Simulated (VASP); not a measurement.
Crystal: FePt3 (Isoferroplatinum).

```
Pt Fe
1.0
     3.86400    0.00000    0.00000
     0.00000    3.86400    0.00000
     0.00000    0.00000    3.86400
Pt Fe
3 1
Cartesian
  1.9320 1.9320 0.0000
  1.9320 0.0000 1.9320
  0.0000 1.9320 1.9320
  0.0000 0.0000 0.0000
```

Base run:

| Item | Value |
| --- | --- |
| Program | VASP 6.6.1 |
| Functional | SCAN |
| Potentials or basis | VASP PAW PBE potentials, release 64 (Pt, Fe) |
| Cutoff | 520 eV |
| k mesh | 7 × 7 × 7 |
| Occupations | fermi-dirac, width 0.05 eV |
| Spin | collinear spin, ferromagnetic start |
| Starting moments | [0.0, 0.0, 0.0, 3.0] μB |

Its results: pressure -3.8 GPa; net moment 4.71 μB per cell; site moments Pt +0.40; Fe +3.54 μB.

**Question.** The run is repeated on the same cell with these changes: functional from SCAN to PBE; occupations from fermi-dirac, width 0.05 eV to gaussian, width 0.012 eV. What comes out?

**Answer.** Pressure 9.0 GPa; net moment 4.47 μB per cell; site moments Pt +0.40; Fe +3.23 μB.

Caveats: the PAW data sets were made with another functional, which shifts forces and pressure a little (some runs).

Wall time of the runs with 4 atoms in the input: PBE single point, 44 s; SCAN band structure, 7.9 min. They ran on one MPI rank of Intel Xeon 6975P-C (Granite Rapids). Launch command: `mpirun -np 1 vasp_std > vasp.out`. The times give a sense of scale, and aren't a controlled comparison. The hosts were shared with other jobs, which can slow a run.
